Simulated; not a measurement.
This is a band-structure calculation with the program on a 5-atom cell of PbHfO3 (Pm-3m) from a materials database; the level of theory is PBE. Cell and atoms come from a relaxation with r2SCAN.

input.yaml:
```yaml
crystal:
  lattice:
    - [4.1319948832, 0.0, 0.0]
    - [0.0, 4.1319948832, 0.0]
    - [0.0, 0.0, 4.1319948832]
  atoms:
    - { symbol: Hf, position: [0.5, 0.5, 0.5] }
    - { symbol: Pb, position: [0.0, 0.0, 0.0] }
    - { symbol: O, position: [0.0, 0.5, 0.5] }
    - { symbol: O, position: [0.5, 0.0, 0.5] }
    - { symbol: O, position: [0.5, 0.5, 0.0] }
kpoints:
  mp_grid: { grid: [6, 6, 6] }
  band_path:
    path:
      - [[0.0, 0.0, 0.0], [2.516120452707e-51, 0.5, 3.884181044978e-36], [0.5, 0.5, 1.592514228441e-34], [0.0, 0.0, 0.0], [0.5, 0.5, 0.5], [2.516120452707e-51, 0.5, 3.884181044978e-36]]
      - [[0.5, 0.5, 0.5], [0.5, 0.5, 1.592514228441e-34]]
    npoints: 10
hamiltonian:
  xc: pbe
scf:
  occupations: { method: fermi_dirac, width: 0.02 }
  n_extra_bands: 5
output:
  forces: true
  stress: true
  eigenvalues: true
  write_density: true
  write_potential: true
  elf: true
  volumetric_format: npy
```

Run as `dft run input.yaml --threads 4 --pin off --max-ram 6451MiB --backend cpu --events-out ev --progress --plain --runs-dir out`. Wall time 2 s on 4 threads of Arm Neoverse V1 (shared host), load about 0.4 per core; peak host memory 0.41 GiB.

What the program printed (shortened):
```
scf.n_extra_bands = 5 over 29 filled bands (N_el = 58.0): the run solves 34 bands
Pseudopotential: Hf, paw, valence charge 26, recommended cutoff 420 eV (normal)
Pseudopotential: Pb, paw, valence charge 14, recommended cutoff 420 eV (normal)
Pseudopotential: O, paw, valence charge 6, recommended cutoff 420 eV (normal)
Functional definition: PBE
Crystal: 5 atoms, lattice volume = 70.547 Å³
Basis set: ecut = 420 eV, 1357 PW (Γ)
Symmetry: 48 space group operations
Space group: Pm-3m (ITA 221)
k-points: 20 of 216
SCF iter   1: HF=-29335.000765 eV  Δρ=2.04e-3  dr2=5.64e-3
preconditioner: auto → Resta (q_TF=auto, 2.641 Å⁻¹)  ε∞=5.2  [insulator: Δε(μ)=2.483 eV  σ=0.020 eV  ℏωp=33.1 eV]
SCF iter   2: HF=-29335.000450 eV  Δρ=1.14e-3  dr2=2.22e-3
SCF iter   3: HF=-29334.999974 eV  Δρ=9.37e-4  dr2=5.96e-4
SCF iter   4: HF=-29334.999661 eV  Δρ=1.60e-4  dr2=1.36e-5
SCF iter   5: HF=-29334.999666 eV  Δρ=5.41e-5  dr2=4.11e-6
SCF iter   6: HF=-29334.999664 eV  Δρ=4.17e-5  dr2=1.10e-6
SCF iter   7: HF=-29334.999664 eV  Δρ=8.43e-6  dr2=3.29e-8
SCF 1 converged in 7 iterations: F = -29334.999664 eV  dr2 = 3.29e-8
SCF converged after 7 iterations
Free energy (F): -29334.999664 eV
Fermi energy:    12.740193 eV
--- Stress (GPa, compression-positive) ---
        4.198049       0.000000       0.000000
        0.000000       4.198049       0.000000
        0.000000       0.000000       4.198049
  P = ⅓ Tr σ = 4.1980 GPa (41.980 kbar)
```

Levels along the path, in eV from the valence top (v1 is the last filled band, c1 the first empty one):
```
point  distance (1/Å)     v3     v2     v1    c1    c2    c3
    Γ            0.00  -0.36  -0.36  -0.36  4.31  4.31  4.31
    ·            0.15  -0.63  -0.39  -0.39  4.31  4.50  4.50
    ·            0.30  -0.99  -0.42  -0.42  4.32  4.90  4.96
    ·            0.46  -0.78  -0.42  -0.42  3.79  4.34  5.29
    ·            0.61  -0.41  -0.41  -0.28  2.87  4.36  5.33
    X            0.76  -0.40  -0.40   0.00  2.47  4.36  5.31
    ·            0.91  -0.74  -0.48  -0.10  2.70  4.58  5.23
    ·            1.06  -0.76  -0.66  -0.35  3.25  5.03  5.07
    ·            1.22  -0.91  -0.81  -0.29  3.87  4.79  4.81
    ·            1.37  -1.31  -0.90  -0.08  4.36  4.56  4.62
    M            1.52  -1.53  -0.93   0.00  4.46  4.56  4.56
    ·            1.74  -1.14  -0.88  -0.15  4.23  4.65  4.66
    ·            1.95  -0.75  -0.62  -0.47  3.88  4.97  4.99
    ·            2.17  -0.76  -0.63  -0.58  4.39  4.85  5.15
    ·            2.38  -0.68  -0.60  -0.43  4.47  4.55  4.66
    Γ            2.60  -0.36  -0.36  -0.36  4.31  4.31  4.31
    ·            2.86  -0.68  -0.68  -0.65  4.53  4.73  4.73
    ·            3.12  -0.88  -0.88  -0.66  3.61  5.58  5.58
    ·            3.39  -0.55  -0.55  -0.38  3.46  5.44  5.44
    ·            3.65  -0.18  -0.18  -0.13  4.87  5.66  5.66
    R            3.91  -0.03  -0.03  -0.03  5.85  5.85  5.85
    ·            4.13  -0.16  -0.12  -0.08  5.31  5.42  5.85
    ·            4.34  -0.47  -0.46  -0.25  4.47  4.52  5.83
    ·            4.56  -0.79  -0.72  -0.54  3.63  4.34  5.71
    ·            4.77  -0.94  -0.61  -0.22  2.87  4.79  4.93
    X            4.99  -0.40  -0.40   0.00  2.47  4.36  5.31
    R            4.99  -0.03  -0.03  -0.03  5.85  5.85  5.85
    ·            5.06  -0.05  -0.05  -0.03  5.79  5.79  5.83
    ·            5.22  -0.20  -0.20  -0.02  5.42  5.42  5.65
    ·            5.37  -0.54  -0.54  -0.02  4.96  4.96  5.30
    ·            5.52  -1.10  -1.10  -0.01  4.67  4.67  4.86
    ·            5.67  -1.60  -1.02   0.00  4.51  4.57  4.57
    M            5.75  -1.53  -0.93   0.00  4.46  4.56  4.56
```

Planar averages along the third cell vector, from rho_z.tsv and v_z.tsv (valence density with its augmentation; electrostatic potential energy of an electron, of which only differences have a meaning):
```tsv
z (Å)	ρ (e/Å³)	v_es (eV)
0.00	1.058	3.40
0.14	1.001	3.69
0.28	0.849	4.54
0.41	0.652	5.87
0.55	0.466	7.63
0.69	0.326	9.55
0.83	0.237	11.07
0.96	0.195	12.05
1.10	0.201	12.20
1.24	0.271	11.55
1.38	0.439	10.17
1.52	0.752	7.72
1.65	1.223	5.11
1.79	1.771	3.01
1.93	2.221	1.59
2.07	2.396	1.10
2.20	2.221	1.59
2.34	1.771	3.01
2.48	1.223	5.11
2.62	0.752	7.72
2.75	0.439	10.17
2.89	0.271	11.55
3.03	0.201	12.20
3.17	0.195	12.05
3.31	0.237	11.07
3.44	0.326	9.55
3.58	0.466	7.63
3.72	0.652	5.87
3.86	0.849	4.54
3.99	1.001	3.69
```

The PBE gap is direct at X: 2.47 eV. Edges are sought over the mesh and the listed points. The mean pressure is +4.20 GPa (compression positive), so PBE would enlarge the cell's volume.

Calculated for a static, non-magnetic cell.

Spin-orbit coupling is left out; in compounds of Pb, Bi, Tl or Hg it can lower a gap by up to about 1 eV, split its edges or invert the bands.
